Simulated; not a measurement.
Input and command of a calculation (plane waves; scalar-relativistic PAW potentials unless the input names others):

```yaml
crystal:
  lattice:
    - [4.4709, 0.0, 0.0]
    - [0.0, 4.4709, 0.0]
    - [0.0, 0.0, 4.0451]
  atoms:
    - { symbol: Cs, position: [0.5, 0.5, 0.5] }
    - { symbol: Au, position: [0.0, 0.0, 0.0] }
basis:
  ecutwfc: 420
kpoints:
  mp_grid: { grid: [6, 6, 6] }
hamiltonian:
  xc: pbesol
scf:
  occupations: { method: gaussian, width: 0.05 }
  convergence: { dr2_threshold: 1.0e-14 }
  max_iter: 60
output:
  forces: true
  eigenvalues: true
  stress: true
```

```bash
dft run input.yaml --threads 1 --pin off --max-ram 1228MiB --backend cpu --events-out ev --progress --plain --runs-dir out
```

Abridged log:
```
Basis set: ecut = 420 eV, 1589 PW (Γ), exchange–correlation on 60×60×60 points (8 copies of the dense FFT grid, shifted against one another)
Bands: 18, of which v1, the nominal top of the filled ones, is band 14 counted from 1 (13 counted from 0)
Symmetry: 16 space group operations
k-points: 40 of 216
SCF iter   1: F=—  HF=-18593.173748 eV  |F-HF|=—  |Δ(HF+E_count)|=         —  Δρ=1.73e-3  dr2=3.68e-3  ethr=1.77e-3  ⟨swp⟩=6.1  Hψ=3724  notcnv=0
SCF iter   2: F=—  HF=-18593.174329 eV  |F-HF|=—  |Δ(HF+E_count)|=   5.82e-4  Δρ=8.41e-4  dr2=7.24e-4  ethr=1.31e-5  ⟨swp⟩=2.1  Hψ=1278  notcnv=0
SCF iter   3: F=—  HF=-18593.174473 eV  |F-HF|=—  |Δ(HF+E_count)|=   1.44e-4  Δρ=2.93e-4  dr2=9.38e-5  ethr=2.59e-6  ⟨swp⟩=2.5  Hψ=1036  notcnv=0
SCF iter   4: F=—  HF=-18593.174518 eV  |F-HF|=—  |Δ(HF+E_count)|=   4.46e-5  Δρ=6.90e-5  dr2=3.57e-6  ethr=3.35e-7  ⟨swp⟩=2.0  Hψ=1082  notcnv=0
SCF iter   5: F=—  HF=-18593.174526 eV  |F-HF|=—  |Δ(HF+E_count)|=   7.92e-6  Δρ=1.26e-5  dr2=1.95e-7  ethr=1.27e-8  ⟨swp⟩=2.0  Hψ=1102  notcnv=0
SCF iter   6: F=—  HF=-18593.174527 eV  |F-HF|=—  |Δ(HF+E_count)|=   1.05e-6  Δρ=5.38e-6  dr2=3.53e-8  ethr=6.98e-10  ⟨swp⟩=2.0  Hψ=1077  notcnv=0
SCF iter   7: F=—  HF=-18593.174527 eV  |F-HF|=—  |Δ(HF+E_count)|=   2.22e-9  Δρ=7.65e-7  dr2=8.51e-10  ethr=1.26e-10  ⟨swp⟩=2.0  Hψ=958  notcnv=0
SCF iter   8: F=—  HF=-18593.174527 eV  |F-HF|=—  |Δ(HF+E_count)|=  3.09e-10  Δρ=2.12e-7  dr2=9.27e-11  ethr=3.04e-12  ⟨swp⟩=2.1  Hψ=1118  notcnv=0
SCF iter   9: F=—  HF=-18593.174527 eV  |F-HF|=—  |Δ(HF+E_count)|=  7.28e-12  Δρ=9.88e-8  dr2=1.72e-11  ethr=3.31e-13 (applied; sched 1.00e-12)  ⟨swp⟩=2.4  Hψ=1132  notcnv=0
SCF iter  10: F=—  HF=-18593.174527 eV  |F-HF|=—  |Δ(HF+E_count)|=  3.64e-12  Δρ=9.61e-9  dr2=1.25e-13  ethr=6.16e-14 (applied; sched 1.00e-12)  ⟨swp⟩=2.0  Hψ=959  notcnv=0
SCF iter  11: F=-18593.174527 eV  HF=-18593.174527 eV  |F-HF|=0.00e0  |Δ(HF+E_count)|=    0.00e0  Δρ=2.25e-9  dr2=6.95e-15  ethr=1.00e-12  ⟨swp⟩=4.3  Hψ=2406  notcnv=0
SCF 1 converged in 11 iterations: F = -18593.174527 eV  dr2 = 6.95e-15
SCF converged after 11 iterations
Free energy (F): -18593.174527 eV
Harris-Foulkes:  -18593.174527 eV  (|F-HF|=0.00e0)
Internal energy: -18593.174527 eV  (E = F + TS)
E sigma→0 (E₀):  -18593.174527 eV
Fermi energy:    6.926474 eV
--- Forces (eV/Å), atoms counted from 1 ---
  atom   1  Cs     0.00000000     0.00000000     0.00000000
  atom   2  Au     0.00000000     0.00000000     0.00000000
--- Stress (GPa, compression-positive) ---
       -1.735881       0.000000       0.000000
        0.000000      -1.735881       0.000000
        0.000000       0.000000      -0.504050
  P = ⅓ Tr σ = -1.3253 GPa (-13.253 kbar)
```

One setting here is needlessly strict: a threshold far tighter than needed (scf.convergence.dr2_threshold: not typed → 1e-14). It leaves the result as it was and can only cost iterations: the run converged in 11 SCF iterations (reference: 6) with an energy at zero smearing within 0.01 meV/atom of the reference's, pressure -1.33 GPa, largest force 0.000 eV/Å, gap on the mesh 0.81 eV. A reference run from the same start on usual settings converged with pressure -1.33 GPa, largest force 0.000 eV/Å, gap on the mesh 0.81 eV.

Time and hardware: 3 timed runs behind this (inputs of 2 atoms) took 0.83 to 1.6 s of wall time each, on one thread (processor not recorded). The program was a development build.
